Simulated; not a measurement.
SnSb: the change of pressure with volume per atom

All results are calculated. Periodic Kohn-Sham DFT of a crystal at fixed atoms; pressure and stress are positive in compression; the energy is the free energy less that of spherical unpolarised free atoms; site moments are those in the method's own spheres, positive along +z.

Cell of the first row (space group Fm-3m, No. 225):
```
CELL_PARAMETERS angstrom
0.00000 3.01300 3.01300
3.01300 0.00000 3.01300
3.01300 3.01300 0.00000
ATOMIC_POSITIONS crystal
Sn 0.00000 0.00000 0.00000
Sb 0.50000 0.50000 0.50000
```

Settings of every row: method frozen-core PAW; functional PBE; relativity scalar; k mesh 9x9x9; filling fermi-dirac; smearing width 0.03 eV; wave cutoff 420 eV; paw set soft_2.

Atom start moment: 0 on all atoms.

Limits: no spin-orbit coupling on heavy atoms.

| row | volume per atom (Å³) | pressure (GPa) |
| --- | --- | --- |
| 1 | 27.354 | 4.886 |
| 2 | 28.073 | 3.158 |
| 3 | 28.793 | ? |
| 4 | 29.513 | 0.272 |
| 5 | 30.233 | -0.915 |

Question: what pressure should row 3 give?

Worked fit of pressure. Take u = (V_r/V)^(2/3) − 1 with V_r = 28.793 Å³ an atom, which is twice the finite (Eulerian) strain; such expansions in the strain, on which the Birch-Murnaghan equation of state is built, carry the rest volume and the bulk modulus. The shown rows have u = 0.03477, 0.01703, -0.01633, -0.03201. Least squares give pressure = 1.6246 + 86.288 × u + 216.5 × u² GPa; a straight line predicts inner rows, each left out in turn, worse (root mean square 0.14 against 0.003 GPa). The rows lie off it by -0.001, 0.001, -0.001, 0.001. The pressure vanishes at u = -0.0198, or V = 29.67 Å³ an atom, and there the bulk modulus at fixed shape and fractions is B = −V dP/dV = (2/3)(1 + u) dP/du = 50.8 GPa. The withheld row has u = 0, so the fit gives 1.6246 + 86.288 × (0) + 216.5 × (0)² = 1.625 GPa.

The calculation gave 1.632 GPa. The fit lies 0.007 GPa (0.12 % of the column's range) below it; its largest miss of a shown row is 0.001 GPa.

Cost: 5 timed runs behind this (inputs of 2 atoms) took 3.7 to 15 s of wall time each (median 4.6 s), on one thread (processor not recorded). Launch command: `dft run input.yaml --threads 1 --pin off --max-ram 2048MiB --backend cpu --events-out ev --progress --plain --runs-dir out`. The program was a development build.
